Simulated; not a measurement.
# CsTiS2: convergence with k mesh

The system is CsTiS2.

```xyz
4
Lattice="1.8651 1.0768 7.9648 -1.8651 1.0768 7.9648 0.0000 -2.1536 7.9648" Properties=species:S:1:pos:R:3 pbc="T T T"
Cs    0.0000    0.0000   19.9078
Ti    0.0000    0.0000    0.0592
S     0.0000    0.0000    9.3624
S     0.0000    0.0000   14.6362
```

The cell comes from a database or a generator and needn't be the stable form of this composition.

```yaml
Program: an electronic-structure code
Task: convergence study
Functional: PBE
Potentials_or_basis: JTH PAW
Cutoff: "1230 eV (not typed: the program's choice for these potentials)"
k_mesh: 3 × 3 × 3
Occupations: gaussian, width 0.1 eV
Spin: no spin polarisation
```

These are the settings of the first run; the series varies k mesh, with any setting tied to it.

Hardware: 2 threads of Arm Neoverse V2, on a shared host.

Task: The values tried are 3 × 3 × 3, 4 × 4 × 4, 5 × 5 × 5, 6 × 6 × 6, 8 × 8 × 8, 9 × 9 × 9, 11 × 11 × 11, 14 × 14 × 14, loosest first. From which on does the pressure stay within 0.1 GPa of the tightest run that finished?

Result: From 5 × 5 × 5 on.

```csv
k mesh,"energy less the tightest run, at zero smearing (meV/atom)",pressure (GPa),largest force (eV/Å),SCF cycles,CPU time (s),peak memory (GiB)
3 × 3 × 3,0.78,-0.65,0.099,13,8.2,0.63
4 × 4 × 4,-10.56,-0.83,0.088,11,13,0.65
5 × 5 × 5,-7.53,-0.78,0.037,13,21,0.7
6 × 6 × 6,-0.49,-0.69,0.015,11,30,0.78
8 × 8 × 8,0.32,-0.72,0.056,11,61,0.99
9 × 9 × 9,-0.80,-0.75,0.066,11,81,1.1
11 × 11 × 11,-0.98,-0.74,0.065,11,140,1.5
14 × 14 × 14,0.00,-0.72,0.063,11,270,2.4
```

Against the tightest run, the energy stays within 1 meV/atom from 6 × 6 × 6 on; the largest force stays within 0.005 eV/Å from 9 × 9 × 9 on. Meshes of other sizes hit other points, so gaps and Fermi surfaces needn't settle smoothly. The tightest run that finished is the yardstick and may itself not be fully converged.

Spin-orbit coupling is left out, which matters for the levels of Cs.
